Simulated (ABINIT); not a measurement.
# NdTe (Fm-3m) in ABINIT: notebook, part 2 of 2

ABINIT 10.8.3 (patched build). The steps go on from the part before.

## (3) Single point, PBEsol+U, collinear spin, ferromagnetic start (cell relaxed)

Input file run.abi:

```
# Pseudopotentials
pp_dirpath "./"
pseudos "Nd.GGA_PBE-JTH.xml, Te.GGA_PBE-JTH.xml"

# Structure
acell 8.6060752581 8.6060752581 8.6060752581
rprim
     0.0000000000     0.7071067812     0.7071067812
     0.7071067812     0.0000000000     0.7071067812
     0.7071067812     0.7071067812     0.0000000000
ntypat 2
znucl 60 52
natom 2
typat 1 2
xred
     0.0000000000     0.0000000000     0.0000000000
     0.5000000000     0.5000000000     0.5000000000
chkprim 0
chksymtnons 0
tolsym 1.0e-6

# Plane-wave basis
ecut 544.227725 eV
pawecutdg 40.0
pawxcdev 0

# k points
kptopt 1
ngkpt 5 5 5
nshiftk 1
shiftk 0.0 0.0 0.0

# Exchange and correlation
ixc -116133

# Bands and occupations
nband 18
occopt 3
tsmear 0.05 eV

# Spin
nsppol 2
spinat
     0.0000000000     0.0000000000     3.0000000000
     0.0000000000     0.0000000000     0.0000000000

# DFT+U
usepawu 1
lpawu 3 -1
upawu 4.0 0.0 eV
jpawu 0.0 0.0 eV

# SCF cycle
nstep 100
tolvrs 1.0e-9

# Output
iomode 3
prtwf 0
prteig 0
prtebands 0
prtden 1
prtvha 1
prtvclmb 1
prtpot 1
```

Potentials or basis: JTH PAW PBE v2.0.

The run is started by

```
$ abinit run.abi > log 2>&1
```

run.abo:

```text
.Version 10.8.3 of ABINIT
 Symmetries : space group Fm -3 m (#225); Bravais cF (face-center cubic)
================================================================================
 Values of the parameters that define the memory need of the present run
     intxc =       0    ionmov =       0      iscf =      17    lmnmax =      32
     lnmax =       8     mgfft =      36  mpssoang =       4    mqgrid =    3001
     natom =       2  nloc_mem =       2    nspden =       2   nspinor =       1
    nsppol =       2      nsym =      48    n1xccc =       1    ntypat =       2
    occopt =       3   xclevel =       2
       mpw =        1937          nfft =       46656          nkpt =          10
 PAW method is used; the additional fine FFT grid is defined by:
   mgfftf=        50    nfftf =    125000
================================================================================
================================================================================

--------------------------------------------------------------------------------
------------- Echo of variables that govern the present computation ------------
--------------------------------------------------------------------------------
 -outvars: echo values of preprocessed input variables --------
            acell      8.6060752581E+00  8.6060752581E+00  8.6060752581E+00 Bohr
              amu      1.44240000E+02  1.27600000E+02
          chkprim           0
      chksymtnons           0
             ecut      2.00000000E+01 Hartree
              ixc     -116133
         kptrlatt        5    0    0      0    5    0      0    0    5
          kptrlen      4.30303763E+01
            lpawu           3      -1
            natom           2
            nband          18
            ngfft          36      36      36
          ngfftdg          50      50      50
             nkpt          10
           nspden           2
           nsppol           2
            nstep         100
             nsym          48
           ntypat           2
           occopt           3
        pawecutdg      4.00000000E+01 Hartree
         pawxcdev           0
        prtebands           0
           prteig           0
           prtpot           1
         prtvclmb           1
           prtvha           1
            prtwf           0
            rprim      0.0000000000E+00  7.0710678120E-01  7.0710678120E-01
                       7.0710678120E-01  0.0000000000E+00  7.0710678120E-01
                       7.0710678120E-01  7.0710678120E-01  0.0000000000E+00
          spgroup         225
           spinat      0.0000000000E+00  0.0000000000E+00  3.0000000000E+00
                       0.0000000000E+00  0.0000000000E+00  0.0000000000E+00
           tolsym      1.00000000E-06
           tolvrs      1.00000000E-09
           tsmear      1.83746611E-03 Hartree
            typat      1  2
            upawu      1.46997289E-01  0.00000000E+00 Hartree
          usepawu           1
           useylm           1
           xangst      0.0000000000E+00  0.0000000000E+00  0.0000000000E+00
                       3.2202624979E+00  3.2202624979E+00  3.2202624979E+00
            xcart      0.0000000000E+00  0.0000000000E+00  0.0000000000E+00
                       6.0854141745E+00  6.0854141745E+00  6.0854141745E+00
             xred      0.0000000000E+00  0.0000000000E+00  0.0000000000E+00
                       5.0000000000E-01  5.0000000000E-01  5.0000000000E-01
            znucl       60.00000   52.00000

================================================================================

 chkinp: Checking input parameters for consistency.

================================================================================
== DATASET  1 ==================================================================

--- !DatasetInfo
iteration_state: {dtset: 1, }
dimensions: {natom: 2, nkpt: 10, mband: 18, nsppol: 2, nspinor: 1, nspden: 2, mpw: 1937, }
[... 185 lines left out ...]
 reduced coordinates (array xred) for    2 atoms
       0.000000000000      0.000000000000      0.000000000000
       0.500000000000      0.500000000000      0.500000000000
 rms dE/dt=  0.0000E+00; max dE/dt=  0.0000E+00; dE/dt below (all hartree)
    1       0.000000000000      0.000000000000      0.000000000000
    2       0.000000000000      0.000000000000      0.000000000000

 cartesian coordinates (angstrom) at end:
    1      0.00000000000000     0.00000000000000     0.00000000000000
    2      3.22026249787744     3.22026249787744     3.22026249787744

 cartesian forces (hartree/bohr) at end:
    1     -0.00000000000000    -0.00000000000000    -0.00000000000000
    2     -0.00000000000000    -0.00000000000000    -0.00000000000000
 frms,max,avg= 0.0000000E+00 0.0000000E+00   0.000E+00  0.000E+00  0.000E+00 h/b

 cartesian forces (eV/Angstrom) at end:
    1     -0.00000000000000    -0.00000000000000    -0.00000000000000
    2     -0.00000000000000    -0.00000000000000    -0.00000000000000
 frms,max,avg= 0.0000000E+00 0.0000000E+00   0.000E+00  0.000E+00  0.000E+00 e/A
 length scales=  8.606075258100  8.606075258100  8.606075258100 bohr
              =  4.554138898813  4.554138898813  4.554138898813 angstroms
 Fermi (or HOMO) energy (hartree) =  -0.02343   Average Vxc (hartree)=  -0.35534
 Magnetization (Bohr magneton)=  3.31106697E+00
 Total spin up =  1.16555335E+01   Total spin down =  8.34446651E+00
 Eigenvalues (hartree) for nkpt=  10  k points, SPIN UP:
 kpt#   1, nband= 18, wtk=  0.00800, kpt=  0.0000  0.0000  0.0000 (reduced coord)
  -1.44890   -0.75310   -0.75310   -0.75310   -0.47801   -0.16207   -0.16207   -0.16207
  -0.10550   -0.10550   -0.10550   -0.02591   -0.02591   -0.02591   -0.00472   -0.00472
   0.00170    0.00405
      occupation numbers for kpt#   1
   1.00000    1.00000    1.00000    1.00000    1.00000    1.00000    1.00000    1.00000
   1.00000    1.00000    1.00000    0.79460    0.79460    0.79460    0.00004    0.00004
   0.00000    0.00000
 prteigrs : prtvol=0 or 1, do not print more k-points.

 Eigenvalues (hartree) for nkpt=  10  k points, SPIN DOWN:
 kpt#   1, nband= 18, wtk=  0.00800, kpt=  0.0000  0.0000  0.0000 (reduced coord)
  -1.39556   -0.71269   -0.71269   -0.71269   -0.47743   -0.10115   -0.10115   -0.10115
  -0.01170   -0.01170   -0.01170    0.00871    0.00871    0.02482    0.04692    0.06712
   0.06712    0.08474
      occupation numbers for kpt#   1
   1.00000    1.00000    1.00000    1.00000    1.00000    1.00000    1.00000    1.00000
   0.00169    0.00169    0.00169    0.00000    0.00000    0.00000    0.00000    0.00000
   0.00000    0.00000
 prteigrs : prtvol=0 or 1, do not print more k-points.

--- !EnergyTerms
iteration_state     : {dtset: 1, }
comment             : Components of total free energy in Hartree
kinetic             :  1.36770105229034E+01
hartree             :  1.43638592848791E+01
xc                  : -1.00486019436100E+01
Ewald energy        : -5.12193209078945E+01
psp_core            :  7.77182341078433E+00
local_psp           : -3.72775559313513E+01
PAW spherical_terms : -3.43655491794359E+00
internal            : -6.61693404822326E+01
'-kT*entropy'       : -8.02907234010153E-04
total_energy        : -6.61701433894666E+01
total_energy_eV     : -1.80058132972272E+03
...

--- !EnergyTermsDC
iteration_state     : {dtset: 1, }
comment             : '"Double-counting" decomposition of free energy'
band_energy         : -9.65394880542547E+00
Ewald energy        : -5.12193209078945E+01
psp_core            :  7.77182341078433E+00
xc_dc               : -1.35467142962861E+01
PAW spherical_terms :  4.78817530604713E-01
internal            : -6.61693430682170E+01
'-kT*entropy'       : -8.02907234010153E-04
total_energy_dc     : -6.61701459754510E+01
total_energy_dc_eV  : -1.80058140009094E+03
...

--- !EnergyTermsWithPAWCore
iteration_state     : {dtset: 1, }
comment             : 'Components of total free energy, including PAW core contributions'
Total energy        : -1.64125275628627E+04
Total energy DC     : -1.64125275654487E+04
Total energy (eV)   : -4.46607626785867E+05
Total energy DC (eV): -4.46607626856235E+05
...

 Cartesian components of stress tensor (hartree/bohr^3)
  sigma(1 1)=  1.31044556E-04  sigma(3 2)=  0.00000000E+00
  sigma(2 2)=  1.31044556E-04  sigma(3 1)=  0.00000000E+00
  sigma(3 3)=  1.31044556E-04  sigma(2 1)=  0.00000000E+00

-Cartesian components of stress tensor (GPa)         [Pressure= -3.8555E+00 GPa]
- sigma(1 1)=  3.85546396E+00  sigma(3 2)=  0.00000000E+00
- sigma(2 2)=  3.85546396E+00  sigma(3 1)=  0.00000000E+00
- sigma(3 3)=  3.85546396E+00  sigma(2 1)=  0.00000000E+00

== END DATASET(S) ==============================================================
================================================================================

 -outvars: echo values of variables after computation  --------
            acell      8.6060752581E+00  8.6060752581E+00  8.6060752581E+00 Bohr
           etotal     -6.6170145975E+01
            fcart     -0.0000000000E+00 -0.0000000000E+00 -0.0000000000E+00
                      -0.0000000000E+00 -0.0000000000E+00 -0.0000000000E+00
            rprim      0.0000000000E+00  7.0710678120E-01  7.0710678120E-01
                       7.0710678120E-01  0.0000000000E+00  7.0710678120E-01
                       7.0710678120E-01  7.0710678120E-01  0.0000000000E+00
           strten      1.3104455637E-04  1.3104455637E-04  1.3104455637E-04
                       0.0000000000E+00  0.0000000000E+00  0.0000000000E+00
           xangst      0.0000000000E+00  0.0000000000E+00  0.0000000000E+00
                       3.2202624979E+00  3.2202624979E+00  3.2202624979E+00
             xred      0.0000000000E+00  0.0000000000E+00  0.0000000000E+00
                       5.0000000000E-01  5.0000000000E-01  5.0000000000E-01
 Calculation completed.
```

It took 2.7 min on 1 thread of Arm Neoverse V1, shared host; peak memory 0.19 GiB.

What came out:

```yaml
Free_energy: -1800.5814 eV
Pressure: -3.9 GPa
Band_gap_on_the_k_mesh: none (metal or under the smearing width)
Net_moment: 3.31 μB per cell
Site_moments: Nd +3.19; Te -0.03 μB
Valence_electrons_inside_the_program's_atomic_spheres: Nd 11.16; Te 3.20
```

Levels at points of the mesh, in eV from the Fermi level:
Spin up:
| k point | band 8 | band 9 | band 10 | band 11 | band 12 | band 13 | band 14 | band 15 | band 16 | band 17 |
| --- | --- | --- | --- | --- | --- | --- | --- | --- | --- | --- |
| (0.00, 0.00, 0.00) | -3.77 | -2.23 | -2.23 | -2.23 | -0.07 | -0.07 | -0.07 | 0.51 | 0.51 | 0.68 |
Spin down:
```tsv
k point	band 5	band 6	band 7	band 8	band 9	band 10	band 11	band 12
(0.00, 0.00, 0.00)	-12.35	-2.12	-2.12	-2.12	0.32	0.32	0.32	0.87
```

Eigenvalues of the final occupation matrices:
| site | spin | trace | eigenvalues |
| --- | --- | --- | --- |
| atom 1 | 1 | 3.12 | 0.01 0.06 0.06 0.06 0.98 0.98 0.98 |
| atom 1 | 2 | 0.03 | 0.00 0.00 0.00 0.00 0.01 0.01 0.01 |

Caveat: the magnetic or orbital state may not be the lowest; the PAW data sets were made with another functional, which shifts forces and pressure a little; spin-orbit coupling is left out, which moves the levels of the heavy elements.
